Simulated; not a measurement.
## How much do the gradients of ZrSe2 depend on the method?

Cell: a Materials Project structure (computed, not necessarily an observed phase), taken as it stands.

```cif
data_structure
_symmetry_space_group_name_H-M 'P 1'
_symmetry_Int_Tables_number 1
_cell_length_a 3.8112
_cell_length_b 3.8112
_cell_length_c 6.3999
_cell_angle_alpha 90.000
_cell_angle_beta 90.000
_cell_angle_gamma 120.000
_cell_volume 80.50
loop_
_atom_site_label
_atom_site_type_symbol
_atom_site_fract_x
_atom_site_fract_y
_atom_site_fract_z
_atom_site_occupancy
Zr1 Zr 0.00000 0.00000 0.00000 1
Se2 Se 0.66667 0.33333 0.75588 1
Se3 Se 0.33333 0.66667 0.24412 1
```

Sites (sets of like atoms) are named by element and the number of their first atom in this list.

First run. Level of theory: DFT, PBE, plane waves and PAW, scalar-relativistic, 420 eV cutoff, Γ-centred 10×10×5 k-points, Fermi–Dirac smearing 0.01 eV.

| site | atom | V_zz (10²¹ V/m²) | η |
| --- | --- | --- | --- |
| Zr | 1 | -2.30 | 0.00 |
| Se | 2 | -0.58 | 0.00 |

Second run. The same atoms and settings, except that the functional is r2SCAN and the cutoff is 500 eV.

Problem. What does the second run give?

Solution. 

```csv
site,atom,V_zz,η,change of V_zz
Zr,1,-1.94,0.00,+0.36
Se,2,-0.36,0.00,+0.22
```

The largest change of V_zz is on Zr, from -2.30 to -1.94. In per cent, |V_zz| changes by -16 on Zr, -38 on Se (all sites that start above 0.5).

Without spin–orbit coupling (the program notes it for Zr) the gradients can shift by some per cent, and by up to a factor of two, as the program warns.
For the first run: With a gap of 0.5 eV on this mesh, small gradients can still move by 0.1 × 10²¹ V/m² or more as the k-mesh gets denser.
For the second run: With a gap of 0.8 eV on this mesh, small gradients can still move by 0.1 × 10²¹ V/m² or more as the k-mesh gets denser.

Time and hardware: of two timed runs behind this (inputs of 3 atoms), the shorter took 9.7 s of wall time and the longer 21 s, on one thread of Arm Neoverse V2. Launch command: `dft run input.yaml --threads 1 --pin off --max-ram 3072MiB --backend cpu --events-out ev --progress --plain --runs-dir out`. The hosts were shared with other jobs. The program was a development build.
